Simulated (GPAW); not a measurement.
Wanted: an ASE script for a GPAW 26.7.0 run.

- Task: relaxation of cell and atoms
- Functional: PBE
- Dispersion: D4
- Potentials or basis: GPAW PAW data sets (gpaw-data 1.2.1)
- Cutoff: 800 eV
- Basis: pw
- k mesh: 7 × 7 × 4
- Occupations: fermi-dirac, width 0.05 eV
- Spin: no spin polarisation
- Target pressure: 5 GPa
- Maxiter: 150
- Optimizer: FIRE
- Fmax: 0.01 eV/Å
- Max steps: 100
- Target pressure: 5 GPa

The system is GaN.

```
Ga N
1.0
     3.18000    0.00000    0.00000
    -1.59000    2.75396    0.00000
     0.00000    0.00000    5.16600
Ga N
2 2
Direct
  0.66667 0.33333 0.50000
  0.33333 0.66667 0.00000
  0.66667 0.33333 0.87500
  0.33333 0.66667 0.37500
```

One way to write it, as run:

run.py

```python
from ase.calculators.mixing import SumCalculator
from ase.filters import FrechetCellFilter
from ase.io import write
from ase.optimize import FIRE
from ase.spacegroup import crystal
from ase.units import GPa
from dftd4.ase import DFTD4
from gpaw import GPAW, PW

# Ga 2b
# N 2b
atoms = crystal(['Ga', 'N'],
                basis=[[0.6666666667, 0.3333333333, 0.5],
                       [0.6666666667, 0.3333333333, 0.875]],
                spacegroup=186, setting=1,  # P6_3mc
                cellpar=[3.18, 3.18, 5.166, 90.0, 90.0, 120.0],
                primitive_cell=True)

calc = GPAW(mode=PW(800),
            xc='PBE',
            kpts={'size': (7, 7, 4), 'gamma': True},
            occupations={'name': 'fermi-dirac', 'width': 0.05},
            nbands=18,
            convergence={'density': 1e-05, 'energy': 1e-05},
            maxiter=150,
            txt='gpaw.txt')
atoms.calc = SumCalculator([calc, DFTD4(method='pbe')])
opt = FIRE(FrechetCellFilter(atoms, scalar_pressure=5 * GPa), trajectory='relax.traj', logfile='-')
done = opt.run(fmax=0.01, steps=100)
calc.write('gs.gpw')
write('result.traj', atoms)
print('Converged:', done)
print('Cell:', atoms.cell.cellpar().round(4))
print('Volume:', round(atoms.get_volume(), 4))
print(atoms.get_scaled_positions().round(5))
```

Potentials or basis: GPAW PAW data sets (gpaw-data 1.2.1), pw.

Command:

```bash
$ OMP_NUM_THREADS=1 python run.py
```

It gave:

```json
{
  "Relaxed volume": "11.53 Å³/atom",
  "Relaxed cell": "a = 3.200 Å, b = 3.200 Å, c = 5.203 Å, α = 90.00°, β = 90.00°, γ = 120.00°",
  "Space group after relaxing (to 0.05 Å)": "P6_3mc (No. 186)",
  "Energy change on relaxing (the enthalpy is what falls)": "-11.2 meV/atom",
  "Ionic steps": "10",
  "Pressure after relaxing": "5.0 GPa",
  "Band gap on the k mesh": "1.96 eV, direct",
  "Dispersion energy per atom": "-0.397 eV"
}
```

Caveat: the data sets keep Ga 3d, Li 1s and Be 1s frozen, and some such compounds lay over 1.5 % in volume off other programs; the real-space grid changes only in steps as the cell moves.

It took 3 min on 1 thread of Intel(R) Xeon(R) 6975P-C (Granite Rapids) (shared host), peak memory 0.34 GiB.
